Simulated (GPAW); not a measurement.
A run of GPAW 26.7.0:

The input run.py:

```python
from ase import Atoms
from ase.dft.bandgap import bandgap
from ase.io import write
from ase.units import Bohr, GPa
from gpaw import GPAW, PW
from gpaw.elf import elf_from_dft_calculation

atoms = Atoms(['Au', 'Ti'],
              cell=[[2.9864759274, 0.0, 0.0],
                    [-1.4932379637, 2.5863640209, 0.0],
                    [0.0, 0.0, 4.554018]],
              scaled_positions=[[0.3333333333, 0.6666666667, 0.5],
                                [0.0, 0.0, 0.0]],
              pbc=True)

calc = GPAW(mode=PW(600),
            xc='PBE',
            kpts={'size': (10, 10, 6), 'gamma': True},
            occupations={'name': 'fermi-dirac', 'width': 0.05},
            nbands=24,
            convergence={'density': 1e-05, 'energy': 1e-05},
            maxiter=150,
            txt='gpaw.txt')
atoms.calc = calc
energy = atoms.get_potential_energy()
forces = atoms.get_forces()
stress = atoms.get_stress()
calc.write('gs.gpw')
write('result.traj', atoms)
print(f'Energy: {energy:.6f} eV')
print('Forces (eV/A):')
print(forces.round(4))
print('Stress (GPa):', (stress / GPa).round(3))
print('Fermi level:', round(calc.get_fermi_level(), 4), 'eV')
print(f'Gap: {bandgap(calc)[0]:.4f} eV, direct: {bandgap(calc, direct=True)[0]:.4f} eV')

# fields on the real-space grid
write('density.cube', atoms, data=calc.get_pseudo_density() * Bohr**3)
write('potential.cube', atoms, data=calc.get_electrostatic_potential())
write('elf.cube', atoms, data=elf_from_dft_calculation(calc).data)
```

Potentials or basis: GPAW PAW data sets (gpaw-data 1.2.1), pw.

The run is started by

```sh
$ OMP_NUM_THREADS=1 python run.py
```

Hardware: 1 thread of INTEL(R) XEON(R) PLATINUM 8581C CPU @ 2.10GHz (Emerald Rapids), on a shared host.

**Question.** Estimate the wall time of this run.

**Answer.** It took 23 s on 1 thread of INTEL(R) XEON(R) PLATINUM 8581C CPU @ 2.10GHz (Emerald Rapids), on a shared host, peak memory 0.18 GiB. Counts: scf iterations 12, plane waves 1188, bands 24, k points 56.
